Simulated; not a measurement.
**CoSi: relaxing the atoms, phonons and relaxing cell and atoms, part 1 of 2**

The task, for CoSi: 4 runs in a chain (relaxing the atoms, phonons and relaxing cell and atoms).

Program: an electronic-structure code. Level of theory: DFT PBE, scalar-relativistic, plane waves, PAW. These are calculated values, not measurements.

**What was measured.**

Single-crystal X-ray diffraction on vapour-transport-grown CoSi gives a = 4.433 ± 0.004 Å and a cell volume of 87.1 ± 0.2 Å³ at 100 K, and a volume of 86.61 ± 0.09 Å³ at 300 K [2]. The apparent contraction on warming runs against normal thermal expansion. The 300 K volume is the doubtful one, being unusually small beside the roughly 88 Å³ usual at room temperature. Inelastic neutron scattering at 40 K on floating-zone crystals places the optical modes at Γ at 23.2 (A), 25.7 (E), 28.0 (T), 30.5 (T), 38.2 (T), 38.7 (E), 43.3 (T), 45.5 (A) and 52.5 meV (T), where A, E and T denote one-, two- and threefold degeneracy; at R the lowest and highest modes lie at 20.7 and 52.7 meV, all ±0.5 meV [1]. A Raman peak near 200 cm⁻¹ (about 25 meV), seen in a flash-lamp-annealed film on silicon that also contains Co₂Si, is ascribed to CoSi [9]; it falls between the lowest A and E modes. Magnetometry on crystals from several laboratories leads to a diamagnetic susceptibility from 5.5 to 450 K for a hypothetical crystal free of defects and magnetic impurities [7].

Photoemission at 25 K on cleaved (001) surfaces puts the double Weyl node at R about 0.1 eV below the Fermi level and the top of the highest occupied band at M about 0.12 eV below it [4]. At Γ, the nearly flat middle spin-1 branch lies 5 ± 5 meV below the Fermi level, and the top of the lower branch, from fits assuming linear dispersion, 20 ± 20 meV below [4]. The lower double Weyl branches split by up to about 0.4 eV midway between Γ and R [4]. The upper bound of about 2 meV drawn from quantum oscillations concerns a different quantity, the spin–orbit-induced splitting along Γ–R near the Fermi level [6]. The low-temperature optical conductivity has a kink near 1600 cm⁻¹ (0.2 eV), where further interband transitions set in, and at 10 K a peak at 0.56 eV, tentatively assigned to nearly parallel bands [5]; the peak is therefore not a gap. With the field along [111], Shubnikov–de Haas frequencies in flux-grown crystals are 566 and 668 T for the R-centred electron pockets (α, β) and 153 and 208 T for Γ-centred sheets; de Haas–van Alphen data with the field along [110] add a small Γ-centred hole pocket at 20 ± 1 T [3]. The α and β cyclotron masses are 0.94 and 0.95 mₑ from Nernst oscillations but 1.2 and 1.3 mₑ from thermopower oscillations [6], so the choice of signal matters more than the difference between orbits. Electron–phonon coupling raises such masses above the bare band values. The conductivity of an arc-melted polycrystal at 300 K is about 5.2 × 10⁵ Ω⁻¹ m⁻¹ [8], equivalent to a resistivity of about 1.9 µΩ m, within the range of roughly 1–2 µΩ m found in general for the single crystals of another study at room temperature [6].

Sources

[1] "Chern numbers of topological phonon band crossing determined with inelastic neutron scattering" (2022, arXiv:2207.12142)
[2] "Discovery of topological chiral crystals with helicoid arc states" (2018, arXiv:1812.04466)
[3] "Fermi surface of the chiral topological semimetal CoSi" (2024, arXiv:2405.04256)
[4] "Observation of Chiral Fermions with a Large Topological Charge and and Associated Fermi-Arc Surface States in CoSi" (2018, arXiv:1809.01312)
[5] "Optical signatures of multifold fermions in the chiral topological semimetal CoSi" (2020, arXiv:2005.01581)
[6] "Crystal growth and quantum oscillations in the topological chiral semimetal CoSi" (2019, arXiv:1904.00630)
[7] "Studying the Magnetic Properties of CoSi Single Crystals" (2014, arXiv:1411.6242)
[8] "Experimental and computational approaches to study the high temperature thermoelectric properties of novel topological semimetal CoSi" (2021, arXiv:2111.02189)
[9] "B20 Weyl Semimetal CoSi Film Fabricated by Flash-Lamp Annealing" (2023, doi:10.1021/acsami.3c05634)

Compared below:

“Near coincidence of metal-insulator transition and quantum critical fluctuations: Electronic ground state and magnetic order in Fe1-xCoxSi”, 2023, arxiv:2303.13999 reports, for a powder of CoSi at 300 K: lattice constant a 4.4423 ± 0.0005 Å.

The results are compared with them further down.

## (1) The starting structure

Symmetry: P2_13, No. 198, cubic system. The conventional cell has a = 4.445 Å, b = 4.445 Å, c = 4.445 Å, α = 90.00°, β = 90.00°, γ = 90.00°. Co (site symmetry 3) is surrounded by 7 Si at 2.32 to 2.45 Å. Around Si (site symmetry 3) lie 7 Co at 2.32 to 2.45 Å.

Coordinates:

```cif
data_structure
_symmetry_space_group_name_H-M 'P2_13'
_symmetry_Int_Tables_number 198
_cell_length_a 4.4450
_cell_length_b 4.4450
_cell_length_c 4.4450
_cell_angle_alpha 90.000
_cell_angle_beta 90.000
_cell_angle_gamma 90.000
_cell_volume 87.82
loop_
_atom_site_label
_atom_site_type_symbol
_atom_site_symmetry_multiplicity
_atom_site_Wyckoff_symbol
_atom_site_fract_x
_atom_site_fract_y
_atom_site_fract_z
_atom_site_occupancy
Co1 Co 4 a 0.14400 0.14400 0.14400 1
Si1 Si 4 a 0.84300 0.84300 0.84300 1
```

## (2) Relaxing the atoms: CoSi, no spin

input.yaml

```yaml
crystal:
  lattice:
    - [4.445, 0.0, 0.0]
    - [0.0, 4.445, 0.0]
    - [0.0, 0.0, 4.445]
  atoms:
    - { symbol: Co, position: [0.144, 0.144, 0.144] }
    - { symbol: Co, position: [0.644, 0.356, 0.856] }
    - { symbol: Co, position: [0.856, 0.644, 0.356] }
    - { symbol: Co, position: [0.356, 0.856, 0.644] }
    - { symbol: Si, position: [0.843, 0.843, 0.843] }
    - { symbol: Si, position: [1.343, -0.343, 0.157] }
    - { symbol: Si, position: [0.157, 1.343, -0.343] }
    - { symbol: Si, position: [-0.343, 0.157, 1.343] }
scf:
  occupations: { method: fermi_dirac, width: 0.05 }
output:
  forces: true
  stress: true
  write_density: true
  write_potential: true
  elf: true
  volumetric_format: npy
hamiltonian:
  xc: pbe
relax:
  f_tol: 0.003
kpoints:
  mp_grid: { grid: [8, 8, 8] }
```

Run with:

```sh
$ dft run input.yaml --threads 8 --pin off --max-ram 16384MiB --backend cpu --events-out ev --progress --plain --runs-dir out
```

Output, shortened:

```text
Warning: output.stress: scf.convergence.dr2_threshold = 9e-9 eV (the default of a walk held to its f_tol) is looser than the 8e-10 eV advised for a printed stress (1e-10 eV for each atom of the cell: 8). What an SCF threshold leaves in a stress goes as its square root, and in the free [...]
Warning: RAYON_NUM_THREADS=8 ignored (pool sized by the plan → 8); use --threads N
[...]
Pseudopotentials: kind: paw
Pseudopotential: Co, paw, valence charge 17, recommended cutoff 420 eV (normal), Co.paw
Pseudopotential: Si, paw, valence charge 4, recommended cutoff 420 eV (normal), Si.paw
Functional definition: PBE
[...]
Crystal: 8 atoms, lattice volume = 87.824 Å³
Basis set: ecut = 420 eV, 1743 PW (Γ), exchange–correlation on 60×60×60 points (8 copies of the dense FFT grid, shifted against one another)
[...]
  P = ⅓ Tr σ = -2.0690 GPa (-20.690 kbar)
--- Band table (eV; the first three rows and the last of 45) ---
[...]
--- Relaxed structure (3 steps of the walk, 3 accepted, 0 SCFs on fresh bases) ---
  F+E_penalty+E_count = -23052.69052540 eV   max|allowed force component| = 2.482e-3 eV/Å
  atoms:
    - { symbol: Co, position: [0.14461711856037296, 0.14461711856037296, 0.14461711856037296] }
    - { symbol: Co, position: [0.6446171185603732, 0.355382881439627, 0.8553828814396269] }
    - { symbol: Co, position: [0.8553828814396269, 0.6446171185603732, 0.355382881439627] }
    - { symbol: Co, position: [0.355382881439627, 0.8553828814396269, 0.6446171185603732] }
    - { symbol: Si, position: [0.8430705665905227, 0.8430705665905227, 0.8430705665905227] }
    - { symbol: Si, position: [1.343070566590523, -0.3430705665905228, 0.15692943340947726] }
    - { symbol: Si, position: [0.15692943340947726, 1.343070566590523, -0.3430705665905228] }
    - { symbol: Si, position: [-0.3430705665905228, 0.15692943340947726, 1.343070566590523] }
```

It took 14 s on 8 threads of Arm Neoverse N1, shared host; peak memory 0.65 GiB.

Step by step:

| step | energy from step 1 (eV/cell) | largest force component (eV/Å) |
| --- | --- | --- |
| 1 | 0.0000 | 0.0186 |
| 2 | -0.0001 | 0.0148 |
| 3 | -0.0003 | 0.0025 |

Step 1 is the start.

Density in a lattice plane of the grid's cell (edges 4.45 and 4.45 Å, at 0.145 of the third edge), which holds Co and Si.

Ten even steps from ' ' (0.07 e/Å³) to '@' (43.55 e/Å³):
```
                                                
                                                
                                                
                                                
                                                
                                                
                                                
                                                
                                                
                                                
                                                
                                                
                                                
                                                
    ..::....                                    
  ..--**++--..                                  
  ..++@@@@++::                                  
  ..==####--..                                  
    ..::::..                                    
                                                
```
Columns run along the first of these edges and rows up along the second, over one cell in 24 and 20 even steps from the bottom left corner. Atoms in the plane (fractional): Co at (0.14, 0.14), Si at (0.66, 0.34).

ELF in the same plane.

Ten even steps from ' ' (0.14) to '@' (0.97):
```
                  ......        ......::::--::..
::..............::....            ....::--------
------------------::..            ....::--------
======++++++====--::::..          ....::------==
====++++++++++==----::....        ....::::------
--====++++**++++==--::::............::::::::::::
::--==++++**++++==--::::::::--------::::......::
::--==++****++++----::----====++====--::........
::--==++****++==--------==++++**++++==--::......
::--==++++++++==----====++++++====--------::::::
::----========----====++++==--::....::--------::
::..........::::--==++++==::......  ..::======--
..            ..::==++++==::..::--....--++++==--
    ........    ..--++**++::..........==****==::
..::==++++==::    ::==****==::......--++**++--..
..==##@@@@##==..  ..--++**++==----==++++++==..  
::**@@@@@@@@++::  ..::==++++++++++++++++==::    
..++%%@@@@%%==..    ..--====++++++++====--..    
  ::++****++::      ..::::--------------::..    
    ..::::..        ................::::::::..  
```
Columns run along the first of these edges and rows up along the second, over one cell in 24 and 20 even steps from the bottom left corner. Atoms in the plane (fractional): Co at (0.14, 0.14), Si at (0.66, 0.34).

Both are smooth fields of the valence electrons: close to the nuclei they are not physical.

Outside the cores ELF peaks at 0.70 on the Si–Co line, 0.9 Å from Si.

## (3) Phonons

It takes the final geometry of step 2.

input.yaml

```yaml
crystal:
  lattice:
    - [4.445, 0.0, 0.0]
    - [0.0, 4.445, 0.0]
    - [0.0, 0.0, 4.445]
  atoms:
    - { symbol: Co, position: [0.1446171186, 0.1446171186, 0.1446171186] }
    - { symbol: Co, position: [0.6446171186, 0.3553828814, 0.8553828814] }
    - { symbol: Co, position: [0.8553828814, 0.6446171186, 0.3553828814] }
    - { symbol: Co, position: [0.3553828814, 0.8553828814, 0.6446171186] }
    - { symbol: Si, position: [0.8430705666, 0.8430705666, 0.8430705666] }
    - { symbol: Si, position: [1.3430705666, -0.3430705666, 0.1569294334] }
    - { symbol: Si, position: [0.1569294334, 1.3430705666, -0.3430705666] }
    - { symbol: Si, position: [-0.3430705666, 0.1569294334, 1.3430705666] }
scf:
  occupations: { method: fermi_dirac, width: 0.05 }
output: {}
hamiltonian:
  xc: pbe
phonons:
  method: dfpt
  rigid_motions: translations
  eigenvectors: true
kpoints:
  mp_grid: { grid: [8, 8, 8] }
```

Run with:

```sh
$ dft run input.yaml --threads 8 --pin off --max-ram 16384MiB --backend cpu --events-out ev --progress --plain --runs-dir out
```

Output:

```text
Warning: RAYON_NUM_THREADS=8 ignored (pool sized by the plan → 8); use --threads N
Engine: dft, aarch64-unknown-linux-gnu
Pseudopotentials: kind: paw
Pseudopotential: Co, paw, valence charge 17, recommended cutoff 420 eV (normal), Co.paw
Pseudopotential: Si, paw, valence charge 4, recommended cutoff 420 eV (normal), Si.paw
Functional definition: PBE
  parameter kappa = 0.804
  parameter beta = 0.06672455060314922
  exchange = pbe_x(kappa = kappa, mu = beta*pi^2/3)
  correlation = pbe_c(beta = beta)
Crystal: 8 atoms, lattice volume = 87.824 Å³
Basis set: ecut = 420 eV, 1743 PW (Γ), exchange–correlation on 60×60×60 points (8 copies of the dense FFT grid, shifted against one another)
Bands: 51, of which v1, the nominal top of the filled ones, is band 42 counted from 1 (41 counted from 0)
Symmetry: 12 space group operations
k-points: 260 of 512 (irreducible under 1 space group operation, time reversal used)
Non-local potential: Co, projectors of the file, l = 0: 3, l = 1: 2, l = 2: 3, l = 3: 1
Non-local potential: Si, projectors of the file, l = 0: 2, l = 1: 2, l = 2: 2
PAW form: soft (Blöchl's): semilocal exchange-correlation on the pseudo side does not see the compensation charge
PAW one-centre angular grid: Co, 590 points (default); XC on 64 Gauss nodes
PAW one-centre angular grid: Si, 110 points (default); XC on 64 Gauss nodes
Initial density: superposition of atomic densities (neutral atoms: chi_scale 0, normalization atom), corrected by the library's trained network
Initial wavefunctions: pseudopotential atomic-orbital guess
Functional: x = pbe(κ = 0.804, μ = 0.2195149727645171), c = pbe(β = 0.06672455060314922)
SCF iter   1: F=—  HF=-23052.693669 eV  |F-HF|=—  |Δ(HF+E_count)|=         —  Δρ=6.91e-3  dr2=8.52e-3  ethr=1.77e-3  ⟨swp⟩=6.6  Hψ=51521  notcnv=0  defer=43
preconditioner: auto → Resta (q_TF=auto, 2.708 Å⁻¹)  ε∞=19.7  [insulator: Δε(μ)=0.137 eV  Ē_g=6.615 eV  σ=0.050 eV  W_gap=0.52  n_scr=26 (ndim 8)  ℏωp=28.6 eV  f_vac=0.000  D(μ)=1.38/eV (n_scr^D=6)  ε∞_Penn≈19.7]
SCF iter   2: F=—  HF=-23052.690665 eV  |F-HF|=—  |Δ(HF+E_count)|=   3.00e-3  Δρ=2.86e-3  dr2=1.82e-3  ethr=1.01e-5  ⟨swp⟩=2.0  Hψ=21300  notcnv=0  defer=252
SCF iter   3: F=—  HF=-23052.690502 eV  |F-HF|=—  |Δ(HF+E_count)|=   1.63e-4  Δρ=7.71e-4  dr2=2.10e-4  ethr=2.17e-6  ⟨swp⟩=2.3  Hψ=18543  notcnv=0  defer=252
SCF iter   4: F=—  HF=-23052.690525 eV  |F-HF|=—  |Δ(HF+E_count)|=   2.25e-5  Δρ=2.52e-4  dr2=2.38e-5  ethr=2.50e-7  ⟨swp⟩=2.0  Hψ=16669  notcnv=0  defer=252
SCF iter   5: F=—  HF=-23052.690537 eV  |F-HF|=—  |Δ(HF+E_count)|=   1.19e-5  Δρ=4.14e-5  dr2=1.10e-6  ethr=2.83e-8  ⟨swp⟩=2.5  Hψ=18693  notcnv=0  defer=252
SCF iter   6: F=—  HF=-23052.690525 eV  |F-HF|=—  |Δ(HF+E_count)|=   1.12e-5  Δρ=1.16e-5  dr2=9.11e-8  ethr=1.31e-9  ⟨swp⟩=2.4  Hψ=18478  notcnv=0  defer=252
SCF iter   7: F=—  HF=-23052.690525 eV  |F-HF|=—  |Δ(HF+E_count)|=   9.17e-9  Δρ=1.68e-6  dr2=2.09e-9  ethr=1.08e-10  ⟨swp⟩=2.3  Hψ=19547  notcnv=0  defer=252
SCF iter   8: F=—  HF=-23052.690525 eV  |F-HF|=—  |Δ(HF+E_count)|=  1.96e-10  Δρ=6.56e-7  dr2=2.53e-10  ethr=2.49e-12  ⟨swp⟩=2.1  Hψ=18309  notcnv=0  defer=252
SCF iter   9: F=—  HF=-23052.690525 eV  |F-HF|=—  |Δ(HF+E_count)|=  2.18e-11  Δρ=1.64e-7  dr2=1.45e-11  ethr=1.00e-12  ⟨swp⟩=1.0  Hψ=12720  notcnv=0  defer=252
SCF iter  10: F=-23052.690525 eV  HF=-23052.690525 eV  |F-HF|=3.64e-12  |Δ(HF+E_count)|=  3.64e-12  Δρ=2.79e-8  dr2=4.27e-13  ethr=1.00e-12  ⟨swp⟩=9.8  Hψ=62035  notcnv=0
SCF 1 converged in 10 iterations: F = -23052.690525 eV  dr2 = 4.27e-13
DFPT response loops at Γ: preconditioner auto → Kerker (q_TF=auto, 2.708 Å⁻¹) (partly filled bands, converged f_vac=0.000); β = 1.00, the filter's whole step (`scf.mixing.beta` (0.50) is not read by the response loops under this deck's `scf.mixing.preconditioner`; to damp them name `kerker` or `kerker_dos`, under which they read `scf.mixing.beta`, and type it under 1.00, their step now; both keys bind the ground state too); Broyden in place of MSR1
SCF converged after 10 iterations
Free energy (F): -23052.690525 eV
Harris-Foulkes:  -23052.690525 eV  (|F-HF|=3.64e-12)
Internal energy: -23052.676525 eV  (E = F + TS)
E sigma→0 (E₀):  -23052.683525 eV
Entropy (-TS):   -0.014000 eV (-1.750 meV/atom)
Fermi energy:    16.534415 eV
--- Per-component energies (eV) ---
  E_band       = -959.912413
  E_kinetic    = 2008.378103
  E_local      = -14258.542647  (includes V_loc(G=0)·N_el)
  E_nonlocal   = 1920.923738
  E_hartree    = 6185.694927
  E_xc         = -868.814186
  E_vxc        = -1024.423696  (∫ρ·V_xc dr)
  E_paw        = -8118.257472  (= ΣΔE_a)
  E_vpaw       = -1977.638093  (= ΣTr[D̂ρ^β])
  E_aug_tail   = 0.000401  (compensation charges beyond the density's cutoff)
  E_ewald      = -9922.059389
  E_smearing   = -0.014000  (= −TS)
  E_closure    = -0.000000  (closes the sum)
  Σ components = -23052.690525   (vs F -23052.690525, Δ=0.00e0)
--- Band table (eV; the first three rows and the last of 260) ---
  k-point 0: bands = ["-78.3094", "-78.2983", "-78.2983", "-78.2983", "-41.6875", "-41.6875", "-41.6875", "-41.6479", "-41.6189", "-41.6189", "-41.6189", "-41.5836", "-41.5836", "-41.5688", "-41.5688", "-41.5688", "2.8700", "8.3425", "8.3425", "8.3425", "11.0281", "11.0281", "11.0281", "12.7629", "12.7629", "12.7629", "13.4048", "13.4490", "13.4490", "13.8031", "13.8031", "13.8031", "14.2176", "14.2176", "14.2176", "15.6030", "15.6030", "15.6030", "15.7357", "15.7357", "16.4975", "16.4975", "16.4975", "18.9565", "18.9565", "18.9565", "19.3864", "19.3864", "20.0323", "20.0323", "20.0323"]
  k-point 1: bands = ["-78.3091", "-78.2995", "-78.2982", "-78.2974", "-41.6911", "-41.6880", "-41.6825", "-41.6490", "-41.6247", "-41.6204", "-41.6117", "-41.5833", "-41.5822", "-41.5703", "-41.5699", "-41.5681", "2.9859", "7.5520", "8.4167", "8.9089", "10.5963", "11.0979", "11.6217", "12.1650", "12.5088", "13.2889", "13.3205", "13.4719", "13.6303", "13.7649", "13.8044", "13.8152", "14.1286", "14.1991", "14.4264", "15.4773", "15.4947", "15.7082", "15.7396", "15.7664", "16.3162", "16.4522", "16.7891", "18.4692", "18.6175", "18.9239", "19.0008", "19.6461", "20.2108", "20.2470", "20.4366"]
  k-point 2: bands = ["-78.3082", "-78.3012", "-78.2979", "-78.2970", "-41.6931", "-41.6894", "-41.6765", "-41.6522", "-41.6284", "-41.6236", "-41.6036", "-41.5825", "-41.5788", "-41.5729", "-41.5721", "-41.5682", "3.3299", "6.5734", "8.6330", "9.3562", "10.4074", "11.2524", "11.5646", "12.0634", "12.2745", "12.9762", "13.5341", "13.5450", "13.7423", "13.8232", "13.8596", "13.9110", "14.1119", "14.2457", "14.5651", "15.2111", "15.4411", "15.6331", "15.7559", "15.8534", "16.1928", "16.3237", "17.2329", "18.1377", "18.1677", "18.3896", "18.8769", "19.9711", "20.4547", "20.4961", "21.1107"]
  k-point 259: bands = ["-78.3010", "-78.3010", "-78.3010", "-78.3010", "-41.6809", "-41.6809", "-41.6809", "-41.6809", "-41.6116", "-41.6116", "-41.6116", "-41.6116", "-41.5681", "-41.5681", "-41.5681", "-41.5681", "7.0891", "7.0891", "7.0891", "7.0891", "9.5777", "9.5777", "9.5777", "9.5777", "13.5079", "13.5079", "13.5079", "13.5079", "13.7098", "13.7098", "13.7098", "13.7098", "15.1875", "15.1875", "15.1875", "15.1875", "15.2982", "15.2982", "15.2982", "15.2982", "16.2871", "16.2871", "16.2871", "16.2871", "21.8183", "21.8183", "21.8183", "21.8183", "22.2082", "22.2082", "22.2082"]
--- Phonons (Γ-DFPT): 2 representative perturbations + reference, on 260 of 512 k-points (Σ response iterations 7) ---
  k mesh reduced under 1 symmetry operation, with k and −k counted as one. Each operation leaves every solved perturbation unchanged. A smaller set is not used because it would not reduce the number of displacements times k-points to solve
  ASR residual: 5.663e-4 → 0.000e0 eV/Å²; symmetrization residual: 2.235e-6 eV/Å²
  ASR residual per site (eV/Å²): 5.66e-4 5.66e-4 5.66e-4 5.66e-4 4.18e-5 4.18e-5 4.18e-5 4.18e-5
  Γ frequencies (cm⁻¹): 0.00 0.00 0.00 179.20 207.79 207.79 224.93 224.93 224.93 242.32 242.32 242.32 302.19 302.19 302.19 305.11 305.11 342.12 342.12 342.12 356.71 414.09 414.09 414.09
  non-analytic LO–TO correction: not included (Born effective charges unavailable; polar crystals: no LO–TO splitting at Γ)
```

Wall time 2 min (8 threads of Arm Neoverse N1, shared host); peak memory 3.9 GiB.

The optical modes at Γ, the three translations left out (i: imaginary):

| cm⁻¹ | meV | modes |
| --- | --- | --- |
| 179 | 22.2 | 1 |
| 208 | 25.8 | 2 |
| 225 | 27.9 | 3 |
| 242 | 30.0 | 3 |
| 302 | 37.5 | 3 |
| 305 | 37.8 | 2 |
| 342 | 42.4 | 3 |
| 357 | 44.2 | 1 |
| 414 | 51.3 | 3 |

Displacements in the lowest optical mode (179 cm⁻¹), eigenvector over the root of the mass, scaled so that the longest move is 1.

| atom | x | y | z |
| --- | --- | --- | --- |
| Co1 | 0.58 | 0.58 | 0.58 |
| Co2 | 0.58 | -0.58 | -0.58 |
| Co3 | -0.58 | 0.58 | -0.58 |
| Co4 | -0.58 | -0.58 | 0.58 |
| Si5 | 0.05 | 0.05 | 0.05 |
| Si6 | 0.05 | -0.05 | -0.05 |
| Si7 | -0.05 | 0.05 | -0.05 |
| Si8 | -0.05 | -0.05 | 0.05 |

Displacements in the highest mode (414 cm⁻¹), eigenvector over the root of the mass, scaled so that the longest move is 1. It is one member of a degenerate level, so its direction within the level is arbitrary.

| atom | x | y | z |
| --- | --- | --- | --- |
| Co1 | 0.19 | 0.05 | 0.04 |
| Co2 | 0.00 | 0.10 | -0.13 |
| Co3 | 0.01 | 0.14 | 0.09 |
| Co4 | 0.18 | 0.09 | -0.08 |
| Si5 | -0.48 | -0.39 | -0.55 |
| Si6 | 0.08 | 0.13 | 0.11 |
| Si7 | 0.19 | 0.00 | -0.03 |
| Si8 | -0.58 | -0.52 | 0.63 |

(Continued in part 2 of 2.)
